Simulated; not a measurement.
# Hf$_{2}$Si at several levels of theory

One geometry, relaxed with PBE, and single points on it; plane waves with PAW potentials, scalar-relativistic unless the row names spin-orbit coupling. No spin polarisation. Meshes are on the primitive cell of 6 atoms. Gaps are the least over mesh and band path; pressure is positive in compression. Smearing is Gaussian, 0.10 eV.

```
Hf Si
1.0
    -3.29188    3.29188    2.59658
     3.29188   -3.29188    2.59658
     3.29188    3.29188   -2.59658
Hf Si
4 2
Cartesian
  1.0330 2.2589 2.5966
  2.2589 -1.0330 2.5966
  2.2589 1.0330 0.0000
  1.0330 4.3249 0.0000
  0.0000 0.0000 3.8949
  0.0000 0.0000 1.2983
```

```csv
level,cutoff (eV),k mesh,gap (eV),pressure (GPa),rough cost with bands (core-min)
PBE,420,10×10×10,0,0.0,2.6
```

Q: What do r2SCAN, LDA give on the same cell?

A:
| level | cutoff (eV) | k mesh | gap (eV) | pressure (GPa) | rough cost with bands (core-min) |
| --- | --- | --- | --- | --- | --- |
| r2SCAN | 500 | 10×10×10 | 0 | -1.8 | 4 |
| LDA | 420 | 10×10×10 | 0 | -8.2 | 2.4 |

Spin-orbit coupling is left out except in a row that names it, which matters for the bands of heavy elements.

Hardware for the timed runs behind this: one thread of AMD EPYC 7R13 (Zen 3). The hosts were shared with other jobs. The program was a development build.
